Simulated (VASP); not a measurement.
A run of VASP 6.6.1 is set up as follows.

Contents of INCAR:

```
SYSTEM = CdTe
PREC = Accurate
ENCUT = 520
EDIFF = 1E-6
ISMEAR = 0
SIGMA = 0.02
LREAL = .False.
LASPH = .True.
NELM = 100
ALGO = Fast
ISIF = 2
LWAVE = .False.
LCHARG = .False.
GGA = PS
NBANDS = 26
```

File KPOINTS:

```
regular mesh
0
Gamma
  8 8 4
  0 0 0
```

POSCAR

```
CdTe
1.0
    2.4604863059     -3.9163974295      0.0000000000
    2.4604863059      3.9163974295      0.0000000000
    0.0000000000      0.0000000000      8.2350252430
Cd Te
2 2
Direct
    0.8420267191      0.1579732809      0.9821084936
    0.1579732809      0.8420267191      0.4821084936
    0.1728600794      0.8271399206      0.8928915064
    0.8271399206      0.1728600794      0.3928915064
```

Potentials or basis: VASP PAW PBE potentials, release 64 (Cd, Te).

The run is started by

```console
$ cat potpaw_PBE.64/Cd/POTCAR potpaw_PBE.64/Te/POTCAR > POTCAR
$ mpirun -np 1 vasp_std > vasp.out
```

Q: What does it give for the pressure?

A: -2.4 GPa.

Q: What does it give for the band gap on the k mesh?

A: 0.64 eV, direct.

Q: What does it give for the largest force?

A: 0.729 eV/Å.

Forces in eV/Å, atoms in the order of the input:
```
Cd   0.000  0.596  0.419
Cd   0.000 -0.596  0.419
Te   0.000 -0.596 -0.419
Te   0.000  0.596 -0.419
```

Caveat: the PAW data sets were made with another functional, which shifts forces and pressure a little; spin-orbit coupling is left out, which moves the levels of the heavy elements.

Time and hardware: the PBEsol single point behind this (4 atoms in its input) took 2.2 min (wall time) on one MPI rank of AMD EPYC 9R45 (Zen 5). The host was shared with other jobs, which can slow a run.
